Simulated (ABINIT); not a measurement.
Crystal: MnSe.

```
Se Mn
1.0
     0.00000    2.73429    2.73429
     2.73429    0.00000    2.73429
     2.73429    2.73429    0.00000
Se Mn
1 1
Direct
  0.50000 0.50000 0.50000
  0.00000 0.00000 0.00000
```

The cell is a database's computed one.

- Program: ABINIT 10.8.3 (patched build)
- Task: relaxation of cell and atoms
- Functional: PBEsol
- Potentials or basis: PseudoDojo NC SR PBEsol v0.4 stringent
- Cutoff: 1769 eV
- k mesh: 6 × 6 × 6
- Occupations: fermi-dirac, width 0.05 eV
- Spin: collinear spin, ferromagnetic start
- Starting moments: [0.0, 4.0] μB

At the start: pressure -6.8 GPa; volume 20.44 Å³/atom.

Problem. Where does the relaxation end?

Solution. Over 6 steps the energy falls by 58.9 meV/atom and the volume is 18.13 Å³/atom (-11.3 %); space group Fm-3m (No. 225, to 0.05 Å); moment 4.44 μB per cell.

Step by step:
```
step  energy change (eV)  largest force (eV/Å)  pressure (GPa)  volume (Å³)
   1              0.0000                0.0000           -6.76        40.89
   2             -0.0334                0.0000           -6.00        40.05
   3             -0.0992                0.0000            3.91        34.74
   4             -0.1170                0.0000           -0.79        36.59
   5             -0.1178                0.0000            0.01        36.26
   6             -0.1178                0.0000            0.00        36.27
```

Final structure:
```
CELL_PARAMETERS angstrom
0.00000 2.62722 2.62722
2.62722 0.00000 2.62722
2.62722 2.62722 0.00000
ATOMIC_POSITIONS crystal
Se 0.50000 0.50000 0.50000
Mn 0.00000 0.00000 0.00000
```

Caveat: a cell with one magnetic atom can't hold antiferromagnetic order, which such compounds often take.

Cost: a run of the PBEsol cell relaxation behind this (2 atoms in its input) took 6.6 min of wall time on 4 MPI ranks of Intel Xeon 6975P-C (Granite Rapids). Launch command: `mpirun --bind-to none -np 4 abinit run.abi > log 2>&1`. The host was shared with other jobs.
